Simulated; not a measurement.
ScB2: energy from the work of forces and stress

```
Sc B
1.0
     3.15000    0.00000    0.00000
    -1.57500    2.72798    0.00000
     0.00000    0.00000    3.52000
Sc B
1 2
Direct
  0.00000 0.00000 0.00000
  0.33333 0.66667 0.50000
  0.66667 0.33333 0.50000
```

These are results of DFT PBEsol, scalar-relativistic, plane waves, PAW, not measurements.

Plane waves to 420 eV, a k mesh through Γ of 15×15×12 on the computed 3-atom cell and Gaussian smearing (0.10 eV); no spin polarisation.

At the start the stress (GPa, compression positive, xx yy zz yz xz xy) is -4.82 -4.82 -4.87 0.00 0.00 0.00 and all forces are under 0.005 eV/Å. Each variant moves atoms by u and then strains the cell by ε, so an atom ends at (r + u)(1 + ε); shears are tensor components, each standing twice in ε. The starting volume is 30.25 Å³.

Variant 1: strain (xx yy zz yz xz xy, %) 5.48 5.48 2.48 0.00 0.00 0.00, moves (Å) Sc1 (0.000, 0.000, 0.085); B2 (0.000, 0.000, -0.042); B3 (0.000, 0.000, -0.042). There the stress is -27.02 -27.02 -15.07 0.00 0.00 0.00 GPa and the forces (eV/Å) are Sc1 (0.00, 0.00, -0.68); B2 (0.00, 0.00, 0.34); B3 (0.00, 0.00, 0.34).

Variant 2: strain (xx yy zz yz xz xy, %) 7.47 7.47 -1.53 0.00 0.00 0.00. There the stress is -33.56 -33.56 -6.14 0.00 0.00 0.00 GPa.

Variant 3: strain (xx yy zz yz xz xy, %) -0.06 -0.06 1.44 0.00 0.00 0.00, moves (Å) Sc1 (0.000, 0.000, -0.354); B2 (0.000, 0.000, 0.177); B3 (0.000, 0.000, 0.177). There the stress is 16.32 16.32 12.08 0.00 0.00 0.00 GPa and the forces (eV/Å) are Sc1 (0.00, 0.00, 5.63); B2 (0.00, 0.00, -2.81); B3 (0.00, 0.00, -2.81).

Variant 4: strain (xx yy zz yz xz xy, %) 3.92 3.92 0.92 0.00 0.00 0.00. There the stress is -22.49 -22.49 -11.13 0.00 0.00 0.00 GPa.

Problem. Estimate each change of free energy from forces and stresses by the trapezoid rule along the path (r + tu)(1 + tε), t from 0 to 1, and compare with the computed change.

Solution. The derivative of the energy along the path is −F·u(1 + tε) for the atoms and −V σ(1 + tε)⁻¹ : ε for the cell, with F, σ and V taken at t (σ positive in compression; 1 eV/Å³ = 160.2 GPa). Averaging t = 0 and t = 1 gives, in meV per atom:
```json
{"variant": "1", "work on atoms": "14.8", "work on cell": "134.2", "sum": "149.0", "computed": "159.7"}
{"variant": "2", "work on atoms": "0.0", "work on cell": "183.8", "sum": "183.8", "computed": "195.5"}
{"variant": "3", "work on atoms": "504.5", "work on cell": "-2.8", "sum": "501.7", "computed": "455.5"}
{"variant": "4", "work on atoms": "0.0", "work on cell": "74.9", "sum": "74.9", "computed": "77.0"}
```

The rule is exact for a quadratic energy surface and overshoots a term ct³ by c/2, so the difference between the last two columns measures the net anharmonic part along the path (terms of opposite sign can cancel, and the finite basis adds a little): 3 to 10 % here.

Run times: 5 timed runs behind this (PBEsol single point; inputs of 3 atoms) needed 3.3 to 7 s of wall time each (median 5.8 s), on one thread of Arm Neoverse V1 (where recorded). Some hosts were shared, and the program was a development build.
